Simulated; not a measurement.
TePt:

```
CELL_PARAMETERS angstrom
4.26288 0.00000 0.00000
-2.13144 3.69176 0.00000
0.00000 0.00000 5.66177
ATOMIC_POSITIONS crystal
Pt 0.00000 0.00000 0.00000
Pt 0.00000 0.00000 0.50000
Te 0.33333 0.66667 0.25000
Te 0.66667 0.33333 0.75000
```

Measurements of this composition are mostly on another form, of space group No. 166.

Base run:

```yaml
Program: an electronic-structure code
Functional: r2SCAN
Potentials_or_basis: all-electron LAPW, scalar-relativistic
Cutoff: 239 eV (chosen from the basis error)
Basis_error_allowed: 0.002 eV/atom
k_mesh: 7 × 7 × 5
Occupations: fermi-dirac, width 0.05 eV
Spin: no spin polarisation
```

Its results: pressure -2.0 GPa.

The run is repeated on the same cell with these changes: functional from r2SCAN to PBEsol. What comes out?

Pressure -4.9 GPa.

Cost: of two timed runs behind this (inputs of 4 atoms), the shorter took 13 s of wall time and the longer 14 s, on 2 threads of AMD EPYC 9R45 (Zen 5). The hosts were shared with other jobs. The program was a development build.
